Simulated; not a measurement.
## Mg2Ge under changes of volume

One of the cells (21.621 Å³/atom); the others are scaled copies at fixed shape and fractional positions:

```
CELL_PARAMETERS angstrom
0.00000 3.18900 3.18900
3.18900 0.00000 3.18900
3.18900 3.18900 0.00000
ATOMIC_POSITIONS crystal
Ge 0.00000 0.00000 0.00000
Mg 0.75000 0.75000 0.75000
Mg 0.25000 0.25000 0.25000
```

```yaml
Program: an electronic-structure code
Functional: PBE
Potentials_or_basis: all-electron LAPW, scalar-relativistic
Cutoff: 195 eV (chosen from the basis error)
Basis_error_allowed: 0.001 eV/atom
k_mesh: 7 × 7 × 7
Occupations: fermi-dirac, width 0.05 eV
Spin: no spin polarisation
```

```csv
volume (Å³/atom),energy over the lowest point (meV/atom),pressure (GPa),gap on the mesh (eV)
20.324,24.12,4.8,0.23
20.756,?,?,?
21.188,5.59,2.2,0.26
21.621,1.33,1.0,0.28
22.053,0.00,0.0,0.30
22.486,1.31,-0.9,0.31
22.918,5.00,-1.8,0.32
```

Task: What does the run at 20.756 Å³/atom give?

Result: Energy over the lowest point 13.08 meV/atom; pressure 3.4 GPa; gap on the mesh 0.25 eV.

Worked out: A Birch-Murnaghan fit of order 3 (a polynomial in V^(-2/3)) to the other rows has its minimum at 22.05 Å³/atom with B0 = V·E''(V) = 50 GPa and B' = 4.1. It gives 13.07 meV/atom at 20.756 Å³/atom, against the run's 13.08, and -dE/dV = 3.4 GPa, against 3.4. A straight line through the other rows of the gap, of slope 0.779 eV per unit of ln V, gives 0.25 eV, against the run's 0.25.

Energies are extrapolated to zero smearing.

Caveats: an odd mesh through Γ misses points on the zone boundary, where band edges often lie. Spin-orbit coupling on Ge is left out.

Time and hardware: 7 timed runs behind this (PBE single point; inputs of 3 atoms) took 3.2 to 4 s of wall time each (median 3.3 s), on 2 threads of Arm Neoverse V2. Launch command: `dft run input.yaml --threads 2 --pin off --max-ram 6144MiB --backend cpu --events-out ev --progress --plain --runs-dir out`. The hosts were shared, so the times are rough. The program was a development build.
